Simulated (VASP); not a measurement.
Runs of VASP 6.6.1 on C. The structure is hexagonal, space group P6_3/mmc (No. 194). The conventional cell has a = 2.522 Å, b = 2.522 Å, c = 8.237 Å, α = 90.00°, β = 90.00°, γ = 120.00°. Around C (site symmetry 3m) lie 4 C at 1.54 Å. Around C (site symmetry 3m) lie 4 C at 1.54 Å. This is a hexagonal form of diamond, not graphite.

```csv
level,cell,gap on the mesh (eV),pressure (GPa),largest force (eV/Å)
PBE,"P6_3/mmc, 5.67 Å³/atom",4.41,2.9,0.33
PBE,"P6_3/mmc, 5.79 Å³/atom",4.37,(b),0.32
BLYP,"P6_3/mmc, 5.33 Å³/atom",4.92,43.7,0.38
BLYP,"P6_3/mmc, 5.9 Å³/atom",4.64,(a),0.32
```

Alike in all rows: task single point; potentials or basis VASP PAW PBE potentials, release 64 (C); no spin polarisation; k mesh 12 × 12 × 4; cutoff (eV) 520; smearing fermi-dirac 0.05 eV.

Task: Fill in the values left out.

Result: (a) -4.3; (b) -5.6.

Caveats: the PAW data sets were made with another functional, which shifts forces and pressure a little (some runs); the pressure on the cell as given is tens of GPa (some runs).

A k mesh can miss the band edges.

Wall-clock times with 8 atoms in the input: PBE single point (2 runs), 52 to 55 s each; BLYP single point (2 runs), 57 to 92 s each. They ran on one MPI rank of AMD EPYC 7R43 (Zen 3). Launch command: `mpirun -np 1 vasp_std > vasp.out`. This isn't a like-for-like benchmark. The hosts were shared, so the times are rough.
